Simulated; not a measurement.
## CaHN: energy along a strain

CaHN, I4mm, a = 3.528 Å, c = 5.678 Å (as given, not relaxed at this level: -0.7 GPa, forces to 0.10 eV/Å). The structure is a Materials Project entry; whether it is the stable form wasn't checked. The program: r2SCAN, PAW, 500 eV, Γ-centred 10×10×10 mesh on 3 atoms, Gaussian smearing 0.05 eV; no spin polarisation. Cell vectors (Å): -1.764 1.764 2.839; 1.764 -1.764 2.839; 1.764 1.764 -2.839. The cell is strained by x per cent times the pattern (0 1 0 0 0 0) in the order xx yy zz yz xz xy (engineering shears), with fractional coordinates held. y is the free energy over the start, V0 = 11.779 Å³/atom.

| x (%) | y (meV/atom) |
| --- | --- |
| -4.00 | ? |
| -3.00 | 5.13 |
| -2.00 | 2.02 |
| 0.00 | 0.00 |
| 1.00 | 0.94 |
| 2.00 | 3.10 |
| 3.00 | 6.40 |
| 4.00 | 10.78 |

**Question.** Fit y = c1 x + c2 x² + c3 x³ to the other rows, get the stiffness along the pattern, and predict the missing energy.

**Answer.** Least squares on the rows shown. y = 0.3142 x + 0.6405 x² − 0.01134 x³. The clamped-ion stiffness p·C·p = 2 × 6.405 eV × 160.2 / 11.779 Å³ = 174 GPa, which is C22 in these axes (second derivative at the start, which stands under stress). At x = -4.00 the fit asked for gives 9.72 meV/atom. The run gave 9.75 meV/atom, so the fit is 0.03 meV/atom too low, a small miss on the scale of the series.

Run times: 8 of the runs behind this (r2SCAN single point; inputs of 3 atoms) needed 6.9 to 13 s of wall time each (median 11 s), on one thread (processor not recorded). The program was a development build.
